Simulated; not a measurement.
# What strain does to SrClF (P4/nmm)

SrClF (started from an entry of an open crystallographic database), relaxed with r2SCAN in a PAW code. The symmetry is P4/nmm (No. 129, tetragonal); conventional cell a = 4.124 Å, c = 6.982 Å, 19.79 Å³ an atom. Sr has 4 F at 2.49 Å and 5 Cl at 3.11 Å; Cl has 5 Sr at 3.11 Å and 4 F at 3.22 Å; F has 4 Sr at 2.49 Å and 4 Cl at 3.22 Å.

The axes x, y and z are those of this cell:
```yaml
crystal:
  lattice:
    - [4.12420, 0.00000, 0.00000]
    - [0.00000, 4.12420, 0.00000]
    - [0.00000, 0.00000, 6.98162]
  atoms:
    - { symbol: Sr, position: [0.50000, 0.00000, 0.20005] }
    - { symbol: Sr, position: [0.00000, 0.50000, 0.79995] }
    - { symbol: Cl, position: [0.50000, 0.00000, 0.64539] }
    - { symbol: Cl, position: [0.00000, 0.50000, 0.35461] }
    - { symbol: F, position: [0.00000, 0.00000, 0.00000] }
    - { symbol: F, position: [0.50000, 0.50000, 0.00000] }
```

Unstrained: The PBE gap is direct at Γ: 5.938 eV. r2SCAN gives a direct gap of 6.513 eV at Γ. HSE06 gives a direct gap of 7.364 eV at Γ. Meshes: PBE 6×6×4, r2SCAN 6×6×4, HSE06 4×4×2. Strains are changes of length per length. After each strain the atoms were relaxed again with r2SCAN in this cell and within any symmetry left, so distortions that break it or need a larger cell weren't tested; points keep the names that they have in the unstrained zone. Spin-unpolarised throughout; all numbers are computed.

Changes of the least gap in eV (an overlap counts as a negative gap):

| strain | volume change (%) | space group | PBE | r2SCAN | HSE06 | energy rise, r2SCAN (meV/atom) |
| --- | --- | --- | --- | --- | --- | --- |
| uniaxial +5.45 % along y | +5.5 | Pmmn | -0.189 | +0.019 | -0.192 | 15.5 |
| epitaxial +5.19 % in the xy plane, free normal strain -5.46 % | +4.6 | P4/nmm | -0.101 | +0.135 | -0.104 | 21.1 |
| isotropic +1.69 % on every length | +5.2 | P4/nmm | -0.088 | +0.061 | -0.063 | 8.0 |

Uniaxial +5.45 % along y, other directions held. HSE06: the gap goes from 7.364 to 7.172 eV (-0.192 eV); with r2SCAN the top three valence levels at Γ, grouped 1+2 from the top over 13 meV, become 1+1+1 over 145 meV. Stress change with r2SCAN, compression positive: xx -1.24, yy -4.35, zz -1.95 GPa.

Epitaxial +5.19 % in the xy plane, free normal strain -5.46 %. HSE06: the gap goes from 7.364 to 7.260 eV (-0.104 eV); with r2SCAN the top three valence levels at Γ, grouped 1+2 from the top over 13 meV, become 2+1 over 54 meV. Stress change with r2SCAN, compression positive: xx -2.99, yy -2.99, zz -0.02 GPa.

Isotropic +1.69 % on every length. HSE06: the gap goes from 7.364 to 7.301 eV (-0.063 eV); with r2SCAN the top three valence levels at Γ, grouped 1+2 from the top over 13 meV, become 1+2 over 24 meV. Stress change with r2SCAN, compression positive: xx -2.45, yy -2.45, zz -2.27 GPa. For HSE06, dE_g/d ln V = -1.3 eV over this step.

The runs are scalar-relativistic, without spin-orbit coupling.

The meshes of the hybrids are coarse, so their gaps aren't converged to the digits shown.

The splittings at Γ are without spin-orbit coupling, which regroups them where it is of like size.

Wall-clock times with 6 atoms in the input: PBE single point (4 runs), 2.3 to 4.1 s each; r2SCAN single point (4 runs), 5.4 to 8.5 s each; HSE06 single point (4 runs), 30 to 40 s each. They ran on 4 threads of Arm Neoverse V1. Launch command: `dft run input.yaml --threads 4 --pin off --max-ram 4608MiB --backend cpu --events-out ev --progress --plain --runs-dir out`. The times give a sense of scale, and aren't a controlled comparison. The hosts were shared with other jobs. The program was a development build.
